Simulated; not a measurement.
SrTl:

```
CELL_PARAMETERS angstrom
4.03200 0.00000 0.00000
0.00000 4.03200 0.00000
0.00000 0.00000 4.03200
ATOMIC_POSITIONS crystal
Tl 0.50000 0.50000 0.50000
Sr 0.00000 0.00000 0.00000
```

Base run:

| Quantity | Value |
| --- | --- |
| Program | unnamed code |
| Functional | PBEsol |
| Potentials or basis | built-in PAW |
| Cutoff | 420 eV |
| Density cutoff | 1680 eV |
| k mesh | 7 × 7 × 7 |
| Occupations | fermi-dirac, width 0.05 eV |
| Spin | no spin polarisation |

Its results: band gap on the k mesh none (metal or under the smearing width); pressure -0.5 GPa.

Problem. The run is repeated on the same cell with these changes: functional from PBEsol to r2SCAN; cutoff from 420 eV to 500 eV; density cutoff from 1680 eV to 2000 eV. What comes out?

Solution. Band gap on the k mesh none (metal or under the smearing width); pressure 0.5 GPa.

Caveats: the PAW data sets come from PBE, with cores solved anew for the run's functional, which leaves a small shift of forces and pressure.

Not every run made on this cell is shown here.

Wall time of the runs with 2 atoms in the input: PBEsol band structure, 3.1 s on 2 threads of Arm Neoverse V1; r2SCAN band structure, 5.9 s on 2 threads of Intel Xeon at 2.7 GHz. The times give a sense of scale, and aren't a controlled comparison. The hosts were shared with other jobs. The program was a development build.
